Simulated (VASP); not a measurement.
# HgTe (P3_121) in VASP: further runs

The runs below take HgTe through equation of state, with PBEsol.

Everything below comes from runs of VASP 6.6.1. Logs are shortened: lines on timing, memory, paths and dates and some standing lists are left out, and cuts for length are marked.

## (1) Starting point

Symmetry: P3_121, No. 152, trigonal system. Conventional cell: a = 4.517 Å, b = 4.517 Å, c = 10.161 Å, α = 90.00°, β = 90.00°, γ = 120.00°. Hg (site symmetry 2) has 4 Te at 2.75 to 3.08 Å as nearest neighbours. Te (site symmetry 2) has 4 Hg at 2.75 to 3.08 Å as nearest neighbours.

Measurements of this composition are mostly on another form, of space group No. 216.

## (2) Equation of state, PBEsol, 28.73 Å³/atom (a relaxed cell with its volume scaled by 0.96)

INCAR

```
SYSTEM = HgTe
PREC = Accurate
ENCUT = 520
EDIFF = 1E-6
ISMEAR = 0
SIGMA = 0.02
LREAL = .False.
LASPH = .True.
NELM = 80
ALGO = Normal
ISIF = 2
LWAVE = .False.
LCHARG = .False.
GGA = PS
KPAR = 2
```

KPOINTS

```
Automatic mesh
0
Gamma
  6 6 4
  0 0 0
```

POSCAR

```
HgTe                                    
1.0
    4.4563077299      0.0000000000      0.0000000000
   -2.2281538650      3.8592757012     -0.0000000000
    0.0000000000     -0.0000000000     10.0238971028
  Hg              Te            
     3     3
Direct
     0.6395265048137151    0.0000000000000000    0.3333333332999970
     0.0000000000000010    0.6395265048137170    0.6666666667000030
     0.3604734951862840    0.3604734951862830    0.0000000000000000
     0.5425161807840847    0.0000000000000000    0.8333333332999970
     0.9999999999999984    0.5425161807840813    0.1666666667000030
     0.4574838192159168    0.4574838192159184    0.5000000000000000
```

Potentials or basis: VASP PAW PBE potentials, release 64 (Hg, Te).

Launch:

```console
$ cat potpaw_PBE.64/Hg/POTCAR potpaw_PBE.64/Te/POTCAR > POTCAR
$ mpirun -np 2 vasp_std > vasp.out
```

OUTCAR:

```text
SYSTEM = HgTe
   PREC = Accurate
   ENCUT = 520
   EDIFF = 1E-6
   ISMEAR = 0
   LREAL = .False.
   LASPH = .True.
   NELM = 80
   ISIF = 2
   GGA = PS

 ion  position               nearest neighbor table
   1  0.640  0.000  0.333-   5 2.71   6 2.71   5 3.04   6 3.04   5 3.58   6 3.58
   2  0.000  0.640  0.667-   4 2.71   6 2.71   4 3.04   6 3.04   4 3.58   6 3.58
   3  0.360  0.360  0.000-   5 2.71   4 2.71   5 3.04   4 3.04   4 3.58   5 3.58
   4  0.543  0.000  0.833-   2 2.71   3 2.71   2 3.04   3 3.04   2 3.58   3 3.58
   5  0.000  0.543  0.167-   1 2.71   3 2.71   1 3.04   3 3.04   1 3.58   3 3.58
   6  0.457  0.457  0.500-   2 2.71   1 2.71   2 3.04   1 3.04   1 3.58   2 3.58

  LATTYP: Found a hexagonal cell.
 ALAT       =     4.4563077299
 C/A-ratio  =     2.2493727342

  Lattice vectors:

 A1 = (   4.4563077299,   0.0000000000,   0.0000000000)
 A2 = (  -2.2281538650,   3.8592757012,   0.0000000000)
 A3 = (   0.0000000000,   0.0000000000,  10.0238971028)

Analysis of symmetry for initial positions (statically):
=====================================================================
 Subroutine PRICEL returns:
 Original cell was already a primitive cell.

 Routine SETGRP: Setting up the symmetry group for a
 hexagonal supercell.

 Subroutine GETGRP returns: Found  6 space group operations
 (whereof  2 operations were pure point group operations)
 out of a pool of 24 trial point group operations.

The static configuration has the point symmetry C_2 .
 The point group associated with its full space group is D_3 .

Analysis of symmetry for dynamics (positions and initial velocities):
=====================================================================
 Subroutine PRICEL returns:
 Original cell was already a primitive cell.

 Routine SETGRP: Setting up the symmetry group for a
 hexagonal supercell.

 Subroutine GETGRP returns: Found  6 space group operations
 (whereof  2 operations were pure point group operations)
 out of a pool of 24 trial point group operations.

The dynamic configuration has the point symmetry C_2 .
 The point group associated with its full space group is D_3 .

 Subroutine INISYM returns: Found  6 space group operations
 (whereof  2 operations are pure point group operations),
 and found     1 'primitive' translations

----------------------------------------------------------------------------------------

                                     Primitive cell

  volume of cell :     172.3922

  direct lattice vectors                    reciprocal lattice vectors
     4.456307730  0.000000000  0.000000000     0.224401020  0.129557989  0.000000000
    -2.228153865  3.859275701  0.000000000     0.000000000  0.259115979  0.000000000
     0.000000000  0.000000000 10.023897103     0.000000000  0.000000000  0.099761599

  length of vectors
     4.456307730  4.456307730 10.023897103     0.259115979  0.259115979  0.099761599

  position of ions in fractional coordinates (direct lattice)
     0.639526505  0.000000000  0.333333333
     0.000000000  0.639526505  0.666666667
     0.360473495  0.360473495  0.000000000
     0.542516181  0.000000000  0.833333333
     0.000000000  0.542516181  0.166666667
     0.457483819  0.457483819  0.500000000

  ion indices of the primitive-cell ions
   primitive index   ion index
                 1           1
                 2           2
                 3           3
                 4           4
                 5           5
                 6           6

----------------------------------------------------------------------------------------

 KPOINTS: Automatic mesh

Automatic generation of k-mesh.
 Grid dimensions read from file:
 generate k-points for:    6    6    4

 Generating k-lattice:

  Cartesian coordinates                     Fractional coordinates (reciprocal lattice)
     0.037400170  0.021592998  0.000000000     0.166666667  0.000000000  0.000000000
     0.000000000  0.043185996  0.000000000     0.000000000  0.166666667  0.000000000
     0.000000000  0.000000000  0.024940400     0.000000000  0.000000000  0.250000000

  Length of vectors
     0.043185996  0.043185996  0.024940400

  Shift w.r.t. Gamma in fractional coordinates (k-lattice)
     0.000000000  0.000000000  0.000000000

 Subroutine IBZKPT returns following result:
 ===========================================

 Found     24 irreducible k-points:

 Following reciprocal coordinates:
            Coordinates               Weight
  0.000000  0.000000  0.000000      1.000000
  0.166667 -0.000000  0.000000      6.000000
  0.333333 -0.000000  0.000000      6.000000
  0.500000 -0.000000  0.000000      3.000000
  0.166667  0.166667  0.000000      6.000000
  0.333333  0.166667  0.000000     12.000000
[... 16 lines left out ...]
  0.333333  0.166667  0.500000     12.000000
  0.333333  0.333333  0.500000      2.000000
   k-points           NKPTS =     24   k-points in BZ     NKDIM =     24   number of bands    NBANDS=     32
   number of dos      NEDOS =    301   number of ions     NIONS =      6
   total plane-waves  NPLWV = 103680
   dimension x,y,z NGX =    36 NGY =   36 NGZ =   80
   dimension x,y,z NGXF=    72 NGYF=   72 NGZF=  160
   ions per type =               3   3
   NGX,Y,Z   is equivalent  to a cutoff of  13.43, 13.43, 13.27 a.u.
   NGXF,Y,Z  is equivalent  to a cutoff of  26.86, 26.86, 26.54 a.u.
 SYSTEM =  HgTe
   PREC   = accura    normal or accurate (medium, high low for compatibility)
   ISTART =      0    job   : 0-new  1-cont  2-samecut
   ICHARG =      2    charge: 1-file 2-atom 10-const
   ISPIN  =      1    spin polarized calculation?
   LNONCOLLINEAR =      F non collinear calculations
   LSORBIT =      F    spin-orbit coupling
   LASPH  =      T    aspherical Exc in radial PAW
   ENCUT  =  520.0 eV  38.22 Ry    6.18 a.u.   8.29  8.29 18.64*2*pi/ulx,y,z
   NELM   =     80;   NELMIN=  2; NELMDL= -5     # of ELM steps
   EDIFF  = 0.1E-05   stopping-criterion for ELM
   LREAL  =      F    real-space projection
   EDIFFG = 0.1E-04   stopping-criterion for IOM
   NSW    =      0    number of steps for IOM
   IBRION =     -1    ionic relax: 0-MD 1-quasi-New 2-CG
   NFREE  =      0    steps in history (QN), initial steepest desc. (CG)
   ISIF   =      2    stress and relaxation
   ISYM   =      2    0-nonsym 1-usesym 2-fastsym
   POTIM  = 0.5000    time-step for ionic-motion
   TEBEG  =    0.0;   TEEND  =   0.0 temperature during run
   PSTRESS=    0.0 pullay stress
   NELECT =      54.0000    total number of electrons
   NUPDOWN=      -1.0000    fix difference up-down
   EMIN   =  10.00;   EMAX   =-10.00  energy-range for DOS
   EFERMI =   0.00;   METHOD = LEGACY
   ISMEAR =     0;   SIGMA  =   0.02  broadening in eV -4-tet -1-fermi 0-gaus
   EFERMI_NEDOS =   21; number of points for ismear=-14 and -15
   IALGO  =     38    algorithm
   IMIX   =      4    mixing-type and parameters
     AMIX     =   0.40;   BMIX     =  1.00
     AMIX_MAG =   1.60;   BMIX_MAG =  1.00
  volume/ion in A,a.u.               =      28.73       193.89
  Fermi-wavevector in a.u.,A,eV,Ry     =   1.111818  2.101031 16.818685  1.236138
  Thomas-Fermi vector in A             =   2.248385
   LORBIT       =      0    0 simple, 1 ext, 2 COOP (PROOUT), +10 PAW based schemes
   GGA     = PS    functional components
   LHFCALC =     F    Hartree Fock is set to
   AEXX    =    0.0000 exact exchange contribution
   IVDW    =     0    specifies the selected vdW correction
   LEPSILON=     F    determine dielectric tensor
   LRPA    =     F    only Hartree local field effects (RPA)
 non-spin polarized calculation
 Gauss-broadening in eV      SIGMA  =   0.02
  energy-cutoff  :      520.00
  volume of cell :      172.39
 maximum number of plane-waves:      4672
 NGX is ok and might be reduce to    36
   NGX = 17   NGY = 17   NGZ = 37

 number of electron      53.9999994 magnetization

 Free energy of the ion-electron system (eV)
  ---------------------------------------------------
  ext. energy  EPLUGINS =         0.00000000
  ---------------------------------------------------
  free energy    TOTEN  =       -12.83476853 eV

  energy without entropy =      -12.83476853  energy(sigma->0) =      -12.83476853

 E-fermi :   4.5249     XC(G=0):  -9.9079

 val. band max:        4.4182965392   @ k =   0.0000   0.0000   0.5000
 cond. band min:       4.7569931304   @ k =   0.0000   0.0000   0.0000
 fundamental gap:      0.3386965912
 Fermi energy:         4.5249105163

 k-point     1 :       0.0000    0.0000    0.0000
  band No.  band energies     occupation
      1      -8.1769      2.00000
      2      -7.1768      2.00000
      3      -7.1768      2.00000
      4      -3.2600      2.00000
      5      -3.2600      2.00000
      6      -3.0107      2.00000
[... 24 lines left out ...]
     31       7.6752      0.00000
     32       7.6752      0.00000

 k-point     2 :       0.1667   -0.0000    0.0000
  band No.  band energies     occupation
      1      -8.0035      2.00000
      2      -7.1410      2.00000
      3      -7.0972      2.00000
      4      -3.2983      2.00000
      5      -3.2795      2.00000
      6      -3.0215      2.00000
[... 24 lines left out ...]
     31       7.3926      0.00000
     32       8.0333      0.00000

 k-point     3 :       0.3333   -0.0000    0.0000
  band No.  band energies     occupation
      1      -7.5804      2.00000
      2      -7.0987      2.00000
      3      -6.9325      2.00000
      4      -3.2734      2.00000
      5      -3.2338      2.00000
      6      -3.0195      2.00000
[... 24 lines left out ...]
     31       7.3030      0.00000
     32       8.5254      0.00000

 k-point     4 :       0.5000   -0.0000    0.0000
  band No.  band energies     occupation
      1      -7.2552      2.00000
      2      -7.1461      2.00000
      3      -6.8579      2.00000
      4      -3.2103      2.00000
      5      -3.1668      2.00000
      6      -3.0409      2.00000
[... 654 lines left out ...]
     31       7.8008      0.00000
     32       8.3062      0.00000

 k-point    23 :       0.3333    0.1667    0.5000
  band No.  band energies     occupation
      1      -7.2555      2.00000
      2      -7.1514      2.00000
      3      -6.8594      2.00000
      4      -3.4699      2.00000
      5      -2.9646      2.00000
      6      -2.9232      2.00000
[... 24 lines left out ...]
     31       7.8596      0.00000
     32       8.4356      0.00000

 k-point    24 :       0.3333    0.3333    0.5000
  band No.  band energies     occupation
      1      -7.0819      2.00000
      2      -7.0819      2.00000
      3      -6.9241      2.00000
      4      -3.4681      2.00000
      5      -2.8692      2.00000
      6      -2.8692      2.00000
[... 24 lines left out ...]
     31       8.1972      0.00000
     32       8.5151      0.00000

------------------------ aborting loop because EDIFF is reached ----------------------------------------

  FORCE on cell =-STRESS in cart. coord.  units (eV):
  Direction    XX          YY          ZZ          XY          YZ          ZX
  --------------------------------------------------------------------------------------
  -------------------------------------------------------------------------------------
  Total        2.3573460      2.3573460      2.5837720     -0.0000000     -0.0000000     -0.0000000
  in kB       21.9086865     21.9086865     24.0130424     -0.0000000     -0.0000000     -0.0000000
  external PRESSURE =      22.6101384 kB  Pullay stress =       0.0000000 kB

 VOLUME and BASIS-vectors are now :
 -----------------------------------------------------------------------------
  energy-cutoff  :      520.00
  volume of cell :      172.39
      direct lattice vectors                 reciprocal lattice vectors
     4.456307730  0.000000000  0.000000000     0.224401020  0.129557989  0.000000000
    -2.228153865  3.859275701  0.000000000     0.000000000  0.259115979  0.000000000
     0.000000000  0.000000000 10.023897103     0.000000000  0.000000000  0.099761599

 POSITION                                       TOTAL-FORCE (eV/Angst)
 -----------------------------------------------------------------------------------
      2.84993      0.00000      3.34130         0.005175     -0.000000      0.000000
     -1.42496      2.46811      6.68260        -0.002588      0.004482     -0.000000
      0.80319      1.39117      0.00000        -0.002588     -0.004482     -0.000000
      2.41762      0.00000      8.35325         0.226800     -0.000000      0.000000
     -1.20881      2.09372      1.67065        -0.113400      0.196414     -0.000000
      1.01934      1.76556      5.01195        -0.113400     -0.196414     -0.000000
 -----------------------------------------------------------------------------------
    total drift:                               -0.000001     -0.000001      0.000000

  FREE ENERGIE OF THE ION-ELECTRON SYSTEM (eV)
  ---------------------------------------------------
  free  energy   TOTEN  =       -12.8347685252 eV

  energy  without entropy=      -12.8347685252  energy(sigma->0) =      -12.83476853
```

Wall time 66 s (2 MPI ranks of Intel Xeon Platinum 8259CL at 2.50GHz (Skylake/Cascade Lake), shared host); peak memory 0.36 GiB.

Results:

* Free energy: -12.8348 eV
* Pressure: 2.3 GPa
* Largest force: 0.227 eV/Å
* Band gap on the k mesh: 0.34 eV, indirect (least direct gap 0.57 eV)

Caveat: the PAW data sets were made with another functional, which shifts forces and pressure a little; spin-orbit coupling is left out, which moves the levels of the heavy elements.

## (3) Equation of state, PBEsol, 29.33 Å³/atom (a relaxed cell with its volume scaled by 0.98)

INCAR is that of step 2.

KPOINTS is that of step 2.

POSCAR: that of step 2 with these lines changed.

```diff
@@ -2,5 +2,5 @@
 1.0
-    4.4563077299      0.0000000000      0.0000000000
-   -2.2281538650      3.8592757012     -0.0000000000
-    0.0000000000     -0.0000000000     10.0238971028
+    4.4870418579      0.0000000000      0.0000000000
+   -2.2435209289      3.8858922368     -0.0000000000
+    0.0000000000     -0.0000000000     10.0930296123
   Hg              Te
```

Potentials or basis: VASP PAW PBE potentials, release 64 (Hg, Te).

Launch:

```console
$ cat potpaw_PBE.64/Hg/POTCAR potpaw_PBE.64/Te/POTCAR > POTCAR
$ mpirun -np 2 vasp_std > vasp.out
```

Wall time 70 s (2 MPI ranks of Intel Xeon Platinum 8259CL at 2.50GHz (Skylake/Cascade Lake), shared host); peak memory 0.36 GiB.

Results (log left out):

```
Free energy            : -12.8725 eV
Pressure               : 1.0 GPa
Largest force          : 0.106 eV/Å
Band gap on the k mesh : 0.31 eV, indirect (least direct gap 0.53 eV)
```

Caveat: the PAW data sets were made with another functional, which shifts forces and pressure a little; spin-orbit coupling is left out, which moves the levels of the heavy elements.

## (4) Equation of state, PBEsol, 29.93 Å³/atom

INCAR is that of step 3.

KPOINTS is that of step 3.

POSCAR: that of step 3 with these lines changed.

```diff
@@ -2,5 +2,5 @@
 1.0
-    4.4870418579      0.0000000000      0.0000000000
-   -2.2435209289      3.8858922368     -0.0000000000
-    0.0000000000     -0.0000000000     10.0930296123
+    4.5173606280      0.0000000000      0.0000000000
+   -2.2586803140      3.9121490619     -0.0000000000
+    0.0000000000     -0.0000000000     10.1612278270
   Hg              Te
```

Launch:

```console
$ cat potpaw_PBE.64/Hg/POTCAR potpaw_PBE.64/Te/POTCAR > POTCAR
$ mpirun -np 2 vasp_std > vasp.out
```

It took 68 s on 2 MPI ranks of Intel Xeon Platinum 8259CL at 2.50GHz (Skylake/Cascade Lake), shared host; peak memory 0.36 GiB.

The run converged. Its results:

- Free energy: -12.8847 eV
- Pressure: 0.0 GPa
- Largest force: 0.010 eV/Å
- Band gap on the k mesh: 0.29 eV, indirect (least direct gap 0.50 eV)

Caveat: the PAW data sets were made with another functional, which shifts forces and pressure a little; spin-orbit coupling is left out, which moves the levels of the heavy elements.

## (5) Equation of state, PBEsol, 30.53 Å³/atom (a relaxed cell with its volume scaled by 1.02)

INCAR is that of step 4.

KPOINTS is that of step 4.

POSCAR: that of step 4 with these lines changed.

```diff
@@ -2,5 +2,5 @@
 1.0
-    4.5173606280      0.0000000000      0.0000000000
-   -2.2586803140      3.9121490619     -0.0000000000
-    0.0000000000     -0.0000000000     10.1612278270
+    4.5472777954      0.0000000000      0.0000000000
+   -2.2736388977      3.9380580889     -0.0000000000
+    0.0000000000     -0.0000000000     10.2285226877
   Hg              Te
```

Launch:

```console
$ cat potpaw_PBE.64/Hg/POTCAR potpaw_PBE.64/Te/POTCAR > POTCAR
$ mpirun -np 2 vasp_std > vasp.out
```

It took 75 s on 2 MPI ranks of Intel Xeon Platinum 8259CL at 2.50GHz (Skylake/Cascade Lake), shared host; peak memory 0.36 GiB.

It converged, with:

| Quantity | Value |
| --- | --- |
| Free energy | -12.8743 eV |
| Pressure | -1.0 GPa |
| Largest force | 0.106 eV/Å |
| Band gap on the k mesh | 0.27 eV, indirect (least direct gap 0.47 eV) |

Caveat: the PAW data sets were made with another functional, which shifts forces and pressure a little; spin-orbit coupling is left out, which moves the levels of the heavy elements.

## (6) Equation of state, PBEsol, 31.13 Å³/atom (a relaxed cell with its volume scaled by 1.04)

INCAR is that of step 5.

KPOINTS is that of step 5.

POSCAR: that of step 5 with these lines changed.

```diff
@@ -2,5 +2,5 @@
 1.0
-    4.5472777954      0.0000000000      0.0000000000
-   -2.2736388977      3.9380580889     -0.0000000000
-    0.0000000000     -0.0000000000     10.2285226877
+    4.5768064007      0.0000000000      0.0000000000
+   -2.2884032003      3.9636306112     -0.0000000000
+    0.0000000000     -0.0000000000     10.2949435273
   Hg              Te
```

Potentials or basis: VASP PAW PBE potentials, release 64 (Hg, Te).

Launch:

```console
$ cat potpaw_PBE.64/Hg/POTCAR potpaw_PBE.64/Te/POTCAR > POTCAR
$ mpirun -np 2 vasp_std > vasp.out
```

It took 79 s on 2 MPI ranks of Intel Xeon Platinum 8259CL at 2.50GHz (Skylake/Cascade Lake), shared host; peak memory 0.37 GiB.

The run converged. Its results:

| Quantity | Value |
| --- | --- |
| Free energy | -12.8439 eV |
| Pressure | -1.8 GPa |
| Largest force | 0.200 eV/Å |
| Band gap on the k mesh | 0.26 eV, indirect (least direct gap 0.45 eV) |

Caveat: the PAW data sets were made with another functional, which shifts forces and pressure a little; spin-orbit coupling is left out, which moves the levels of the heavy elements.

## (7) Equation of state, PBEsol

Potentials or basis: VASP PAW PBE potentials, release 64 (Hg, Te).

No new run: the results of the series are fitted here.

Results:

- Equilibrium volume: 29.94 Å³/atom
- Bulk modulus at fixed shape and positions: 50 GPa
- Pressure derivative of the bulk modulus: 5.2 (rough: it moves with the points fitted)

Energy against volume, from the lowest point:
| volume (Å³/atom) | energy (meV/atom) |
| --- | --- |
| 28.732 | 8.32 |
| 29.331 | 2.03 |
| 29.929 | 0.00 |
| 30.528 | 1.74 |
| 31.126 | 6.80 |

Caveat: the cell was scaled at fixed shape and fractional positions, which overstates the stiffness of a crystal with free parameters, most of all of layers and chains; the PAW data sets were made with another functional, which shifts forces and pressure a little. The run has no spin-orbit coupling, so splittings on Hg, Te are missing.

## (8) The reference run

An earlier run on the cell as given: functional PBEsol; potentials or basis VASP PAW PBE potentials, release 64 (Hg, Te); cutoff 520 eV; k mesh 7 × 7 × 3; occupations fermi-dirac, width 0.05 eV; no spin polarisation.

* Pressure: -1.5 GPa
* Largest force: 0.040 eV/Å
* Band gap on the k mesh: 0.62 eV, indirect (least direct gap 0.77 eV)
